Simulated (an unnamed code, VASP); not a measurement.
# AgBr: VASP beside the unnamed code

File INCAR:

```
SYSTEM = AgBr
ALGO = Normal
EDIFF = 1E-6
ENCUT = 520
GGA = PS
ISIF = 2
ISMEAR = 0
LASPH = .TRUE.
LCHARG = .FALSE.
LREAL = .FALSE.
LWAVE = .FALSE.
NBANDS = 16
NELM = 100
PREC = Accurate
SIGMA = 0.15
```

The input KPOINTS:

```
k-points
0
G
  14 14 14
  0 0 0
```

Contents of POSCAR:

```
AgBr
1.0
    3.6040670000      0.0000000000      0.0000000000
    0.0000000000      3.6040670000      0.0000000000
    0.0000000000      0.0000000000      3.6040670000
Ag Br
1 1
Direct
    0.0000000000      0.0000000000      0.0000000000
    0.5000000000      0.5000000000      0.5000000000
```

Input for the unnamed code:

```yaml
crystal:
  lattice:
    - [3.604067, 0.0, 0.0]
    - [0.0, 3.604067, 0.0]
    - [0.0, 0.0, 3.604067]
  atoms:
    - { symbol: Ag, position: [0.0, 0.0, 0.0] }
    - { symbol: Br, position: [0.5, 0.5, 0.5] }
basis:
  ecutwfc: 420
kpoints:
  mp_grid: { grid: [14, 14, 14] }
hamiltonian:
  xc: pbesol
scf:
  occupations: { method: gaussian, width: 0.15 }
output:
  forces: true
  stress: true
  eigenvalues: true
```

Measurements of this composition are mostly on another form, of space group No. 225.

Alike in both runs: task single point; functional PBEsol; k mesh 14 × 14 × 14; occupations gaussian, width 0.15 eV; no spin polarisation.

|  | VASP | unnamed code |
| --- | --- | --- |
| version | VASP 6.6.1 | unnamed code |
| potentials or method | VASP PAW PBE potentials, release 64 (Ag, Br) | scalar-relativistic, plane waves, PAW |
| plane-wave cutoff (eV) | 520 | 420 |
| valence electrons in the cell | 18 | 26 |

```tsv
	VASP	unnamed code	unnamed code less VASP
gap on the k mesh at the Fermi level (eV)	none	none	-
pressure (GPa)	-4.1	-4.1	+0.03
```

A gap of «none» marks a metal or a gap that the smearing closes. The functional is the same, so the differences come from potentials, cutoffs and numerics. The two sets of potentials don't hold the same shells in valence.

Caveats: the PAW data sets were made with another functional, which shifts forces and pressure a little (VASP).

Cost of the runs:

|  | VASP | unnamed code |
| --- | --- | --- |
| wall time | not given | 8.8 s |
| run on | 1 core | 1 thread |
| processor | Intel Xeon Platinum 8488C (Sapphire Rapids) | Arm Neoverse N1 |
| launch command | `mpirun -np 1 vasp_std > vasp.out` | `dft run input.yaml --threads 1 --pin off --max-ram 1228MiB --backend cpu --events-out ev --progress --plain --runs-dir out` |

Each time is that of a single run on a shared host, so it is rough. A time includes anything else that the run computed. The unnamed code was a development build.
